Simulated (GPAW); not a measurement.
# NiH2O2 (P-3m1) in GPAW: reference runs

Reference runs on NiH2O2: the cell as given.

Everything below comes from runs of GPAW 26.7.0. Logs are shortened: lines on timing, memory, paths and dates and some standing lists are left out, and cuts for length are marked. The log counts tension as positive stress, the text compression.

**1. The structure**

It takes space group P-3m1 (No. 164, trigonal). The conventional cell has a = 3.127 Å, b = 3.127 Å, c = 4.606 Å, α = 90.00°, β = 90.00°, γ = 120.00°. Ni (site symmetry -3m) is surrounded by 6 O at 2.06 Å. O (site symmetry 3m) has 1 H at 1.10 Å as nearest neighbours. H (site symmetry 3m) has 1 O at 1.10 Å as nearest neighbours.

**2. Single point, PBE, collinear spin, ferromagnetic start**

run.py

```python
from ase import Atoms
from ase.dft.bandgap import bandgap
from ase.io import write
from ase.units import Bohr, GPa
from gpaw import GPAW, PW
from gpaw.elf import elf_from_dft_calculation

atoms = Atoms(['Ni', 'O', 'O', 'H', 'H'],
              cell=[[3.1268, 0.0, 0.0],
                    [-1.5634, 2.7078882326, 0.0],
                    [0.0, 0.0, 4.606]],
              scaled_positions=[[0.0, 0.0, 0.0],
                                [0.6666666667, 0.3333333333, 0.7847],
                                [0.3333333333, 0.6666666667, 0.2153],
                                [0.6666666667, 0.3333333333, 0.5463],
                                [0.3333333333, 0.6666666667, 0.4537]],
              pbc=True)
atoms.set_initial_magnetic_moments([1.0, 0.0, 0.0, 0.0, 0.0])

calc = GPAW(mode=PW(800),
            xc='PBE',
            kpts={'size': (10, 10, 6), 'gamma': True},
            occupations={'name': 'fermi-dirac', 'width': 0.05},
            nbands=30,
            convergence={'density': 1e-05, 'energy': 1e-05},
            maxiter=150,
            txt='gpaw.txt')
atoms.calc = calc
energy = atoms.get_potential_energy()
forces = atoms.get_forces()
stress = atoms.get_stress()
calc.write('gs.gpw')
write('result.traj', atoms)
print(f'Energy: {energy:.6f} eV')
print('Forces (eV/A):')
print(forces.round(4))
print('Stress (GPa):', (stress / GPa).round(3))
print('Moments:', calc.get_magnetic_moments().round(3))
print('Fermi level:', round(calc.get_fermi_level(), 4), 'eV')
print(f'Gap: {bandgap(calc)[0]:.4f} eV, direct: {bandgap(calc, direct=True)[0]:.4f} eV')

# fields on the real-space grid
write('density.cube', atoms, data=calc.get_pseudo_density() * Bohr**3)
write('potential.cube', atoms, data=calc.get_electrostatic_potential())
write('spin.cube', atoms, data=(calc.get_pseudo_density(spin=0) - calc.get_pseudo_density(spin=1)) * Bohr**3)
write('elf.cube', atoms, data=elf_from_dft_calculation(calc).data)
```

Potentials or basis: GPAW PAW data sets (gpaw-data 1.2.1), pw.

On the command line:

```
OMP_NUM_THREADS=1 python run.py
```

gpaw.txt:

```text
__  _  _
 | _ |_)|_||  |
 |__||  | ||/\| - 26.7.0

Input parameters:
  mode=PW(ecut=800.0),
  convergence={'density': 1e-05, 'energy': 1e-05},
  kpts=MonkhorstPack(size=(10, 10, 6), gamma=True),
  maxiter=150,
  nbands=30,
  occupations=Occupations(name='fermi-dirac', width=0.05),
  xc=XC(name='PBE')

Diagonalizing LCAO Hamiltonian
Converting LCAO to pw mode

            O

         H  H
         O

       Ni

Atoms  # Å, Bohr magnetons
|   | symbol |         x |        y |        z |    initial magnetic moments |
|---|--------|-----------|----------|----------|-----------------------------|
| 0 |     Ni |  0.000000 | 0.000000 | 0.000000 | ( 0.0000,  0.0000,  1.0000) |
| 1 |      O |  1.563400 | 0.902629 | 3.614328 | ( 0.0000,  0.0000,  0.0000) |
| 2 |      O | -0.000000 | 1.805259 | 0.991672 | ( 0.0000,  0.0000,  0.0000) |
| 3 |      H |  1.563400 | 0.902629 | 2.516258 | ( 0.0000,  0.0000,  0.0000) |
| 4 |      H | -0.000000 | 1.805259 | 2.089742 | ( 0.0000,  0.0000,  0.0000) |

Unit cell  # Å
| periodic |         x |        y |        z |  lengths |     angles |
|----------|-----------|----------|----------|----------|------------|
|      yes |  3.126800 | 0.000000 | 0.000000 | 3.126800 |  90.000000 |
|      yes | -1.563400 | 2.707888 | 0.000000 | 3.126800 |  90.000000 |
|      yes |  0.000000 | 0.000000 | 4.606000 | 4.606000 | 120.000000 |

Number of symmetries: 12
Symmetry operations  # r_c * U_cc + t_c -> r_c
|    | kind |            matrix            |
|----|------|------------------------------|
|  0 |  σ   |  1, 1, 0,  0,-1, 0,  0, 0, 1 |
|  1 |  S6  |  1, 1, 0, -1, 0, 0,  0, 0,-1 |
|  2 |  E   |  1, 0, 0,  0, 1, 0,  0, 0, 1 |
|  3 |  C2  |  1, 0, 0, -1,-1, 0,  0, 0,-1 |
|  4 |  C2  |  0, 1, 0,  1, 0, 0,  0, 0,-1 |
|  5 |  C3  |  0, 1, 0, -1,-1, 0,  0, 0, 1 |
|  6 |  S6  |  0,-1, 0,  1, 1, 0,  0, 0,-1 |
|  7 |  σ   |  0,-1, 0, -1, 0, 0,  0, 0, 1 |
|  8 |  σ   | -1, 0, 0,  1, 1, 0,  0, 0, 1 |
|  9 |  i   | -1, 0, 0,  0,-1, 0,  0, 0,-1 |
| 10 |  C3  | -1,-1, 0,  1, 0, 0,  0, 0, 1 |
| 11 |  C2  | -1,-1, 0,  0, 1, 0,  0, 0,-1 |

BZ-sampling:
  Number of BZ points: 600
  Number of IBZ points: 72

  Monkhorst-Pack size: [10, 10, 6]
  Monkhorst-Pack shift: [0.05, 0.05, 0.08333333333333333]

K-points  # in reciprocal-cell coordinates
|     |                                coordinates |     weight |
|-----|--------------------------------------------|------------|
|   0 | (  0.00000000,   0.00000000,   0.00000000) | 0.00166667 |
|   1 | (  0.00000000,   0.00000000,   0.16666667) | 0.00333333 |
|   2 | (  0.00000000,   0.00000000,   0.33333333) | 0.00333333 |
|   3 | (  0.00000000,   0.00000000,   0.50000000) | 0.00166667 |
|   4 | (  0.10000000,   0.00000000,  -0.33333333) | 0.01000000 |
|   5 | (  0.10000000,   0.00000000,  -0.16666667) | 0.01000000 |
|   6 | (  0.10000000,   0.00000000,   0.00000000) | 0.01000000 |
|   7 | (  0.10000000,   0.00000000,   0.16666667) | 0.01000000 |
|   8 | (  0.10000000,   0.00000000,   0.33333333) | 0.01000000 |
|   9 | (  0.10000000,   0.00000000,   0.50000000) | 0.01000000 |
| ... |                                            |            |
|  71 | (  0.50000000,   0.50000000,   0.50000000) | 0.00500000 |

Plane wave coefficients: 2027
[... 93 lines left out ...]

Reference energy: -45474.683374  # eV

eigensolver:
  PPCG
  Converge bands: occupied
  niter=2

density mixing:
  MSR1-Mixer
  Pratt-step length: 0.05
  Maximum mixing coefficient: 0.75
  Old densities: 10
  SVD Regularization: 0.005
  Good broyden scale: 1.0
  Trust region scale: 1.0
  Backstep threshold: 4.0
  History deletion threshold: 6.0
  Fourier metric: weight=20.0, sigma=0.015

occupation numbers:
  Fermi-Dirac:
    width: 0.0500  # eV

poisson solver:
  ecut: 6400.0  # eV

xc functional:
  name: PBE with 2 nearest neighbor stencil

convergence criteria:
- Maximum integral of absolute [dens]ity change: 1e-05 electrons / valence electron
- Maximum [total energy] change in last 3 cyles: 1e-05 eV / valence electron
- Maximum integral of absolute [eigenst]ate change: 4e-08 eV^2 / valence electron
maximum number of iterations: 150

SCF iterations
|iter     | |      energy | eigst |  dens |  magmom |
|---------|-|-------------|-------|-------|---------|
|iter:   1| |  -29.026093 | +0.23 |       |  +1.0003|
|iter:   2| |  -28.594858 | -1.99 | -0.89 |  +1.0413|
|iter:   3| |  -27.792453 | -1.70 | -0.93 |  +1.5822|
|iter:   4| |  -27.923435 | -2.47 | -1.44 |  +1.8314|
|iter:   5| |  -27.936642 | -2.94 | -1.72 |  +1.9166|
|iter:   6| |  -27.927699 | -3.15 | -1.88 |  +2.0085|
|iter:   7| |  -27.927885 | -4.81 | -2.68 |  +2.0048|
|iter:   8| |  -27.927921c| -5.63 | -3.07 |  +2.0003|
|iter:   9| |  -27.927921c| -7.43c| -4.01 |  +2.0001|
|iter:  10| |  -27.927921c| -8.12c| -4.32 |  +2.0000|
|iter:  11| |  -27.927921c| -7.95c| -4.89 |  +2.0000|
|iter:  12| |  -27.927921c| -9.10c| -5.49c|  +2.0000|

Converged in 12 steps
Energy contributions relative to reference atoms: (reference = -45474.683374)

Energy contributions:
  Kinetic:          33.393006
  Coulomb:         -33.454380
  Zero:              0.518687
  External:          0.000000
  Xc:              -28.385234
  Entropy:          -0.000002
  Spinorbit:         0.000000
  ----------------------------
  Free energy:     -27.927922
  Extrapolated:    -27.927921

dipole moment: (-3.158399, -5.470507, -9.305094)  # |e|*Ang

Total magnetic moment: (0.000000, 0.000000, 1.999994)

Local magnetic moments
|        x |        y |        z |
|----------|----------|----------|
| 0.000000 | 0.000000 | 1.617869 |  # Ni   0
| 0.000000 | 0.000000 | 0.129092 |  # O    1
| 0.000000 | 0.000000 | 0.129092 |  # O    2
| 0.000000 | 0.000000 | 0.001665 |  # H    3
| 0.000000 | 0.000000 | 0.001665 |  # H    4

Fermi level: 4.866
Eigenvalues  # (at kpt = [0.000, 0.000, 0.000])
| band index |      eig [eV] | occ [0-1] |      eig [eV] | occ [0-1] |
|------------|---------------|-----------|---------------|-----------|
|          0 |       -60.207 |     1.000 |       -58.160 |     1.000 |
|        ... |               |           |               |           |
|          7 |        -1.028 |     1.000 |        -0.012 |     1.000 |
|          8 |        -0.711 |     1.000 |        -0.011 |     1.000 |
|          9 |         1.635 |     1.000 |         1.988 |     1.000 |
|         10 |         1.635 |     1.000 |         1.988 |     1.000 |
|         11 |         2.335 |     1.000 |         3.518 |     1.000 |
|         12 |         2.336 |     1.000 |         3.532 |     1.000 |
[... 8 lines left out ...]
|         21 |        18.819 |     0.000 |        19.027 |     0.000 |
|         22 |        19.490 |     0.000 |        19.608 |     0.000 |
|        ... |               |           |               |           |
|         29 |        25.321 |     0.000 |        25.268 |     0.000 |

Gap: 0.950 eV
Transition (v -> c):
  (s=0, k=3, n=15, [0.00, 0.00, 0.50]) -> (s=1, k=26, n=14, [0.30, 0.00, -0.33])
Direct/indirect transitions are different
Direct gap: 1.286 eV
Transition at: (s=0, k=0, n=15, [0.00, 0.00, 0.00])

Forces  # eV/Ang
|        x |        y |        z |
|----------|----------|----------|
|  0.00000 | -0.00000 |  0.00000 |  # Ni   0
| -0.00000 |  0.00000 | -3.91964 |  # O    1
|  0.00000 | -0.00000 |  3.91964 |  # O    2
| -0.00000 | -0.00000 |  3.55163 |  # H    3
|  0.00000 | -0.00000 | -3.55163 |  # H    4

Stress tensor  # eV/Ang^3
|         x |         y |         z |
|-----------|-----------|-----------|
| -0.041492 |  0.000000 |  0.000000 |
|  0.000000 | -0.041492 | -0.000000 |
|  0.000000 | -0.000000 |  0.183402 |

# Writing to gs.gpw (mode='')
```

Wall time 2.8 min (1 thread of Arm Neoverse V2, shared host); peak memory 0.34 GiB.

What came out:

* Free energy: -27.9279 eV
* Pressure: -5.4 GPa
* Largest force: 3.920 eV/Å
* Band gap on the k mesh: 0.95 eV, indirect (least direct gap 1.29 eV)
* Net moment: 2.00 μB per cell
* Site moments: Ni +1.62; O +0.13; H +0.00 μB

Forces in eV/Å, atoms in the order of the input:
```
Ni   0.000  0.000  0.000
O    0.000  0.000 -3.920
O    0.000  0.000  3.920
H    0.000  0.000  3.552
H    0.000  0.000 -3.552
```

Levels at points of the mesh, in eV from the valence-band top:
Spin up:
| k point | band 13 | band 14 | band 15 | band 16 | band 17 | band 18 | band 19 | band 20 |
| --- | --- | --- | --- | --- | --- | --- | --- | --- |
| (0.00, 0.00, 0.00) | -2.05 | -1.69 | -0.12 | -0.12 | 1.17 | 5.33 | 9.06 | 13.43 |
| (0.00, 0.00, 0.50) | -2.05 | -1.70 | 0.00 | 0.00 | 3.50 | 5.64 | 8.50 | 9.32 |
| (0.50, 0.50, 0.00) | -1.67 | -1.55 | -1.33 | -0.12 | 4.78 | 6.29 | 8.06 | 10.87 |
| (0.50, 0.50, 0.50) | -1.68 | -1.58 | -1.27 | -0.33 | 5.00 | 5.49 | 8.48 | 9.40 |
Spin down:
```tsv
k point	band 10	band 11	band 12	band 13	band 14	band 15	band 16	band 17	band 18	band 19
(0.00, 0.00, 0.00)	-2.40	-2.40	-0.87	-0.86	-0.75	1.36	1.99	1.99	5.42	9.35
(0.00, 0.00, 0.50)	-2.55	-2.55	-0.89	-0.87	-0.80	2.11	2.11	3.67	5.92	8.59
(0.50, 0.50, 0.00)	-3.83	-3.75	-1.12	-0.60	-0.57	1.34	2.06	4.96	6.51	8.38
(0.50, 0.50, 0.50)	-4.00	-3.53	-1.09	-0.60	-0.56	1.33	1.91	5.27	5.63	8.59
```

Caveat: the stock nickel data set gives pressures a few GPa off other programs; a cell with one magnetic atom can't hold antiferromagnetic order, which such compounds often take; forces of over 1 eV/Å show positions far from the minimum, so gaps and moduli don't describe the material at rest. A k mesh can miss the band edges.
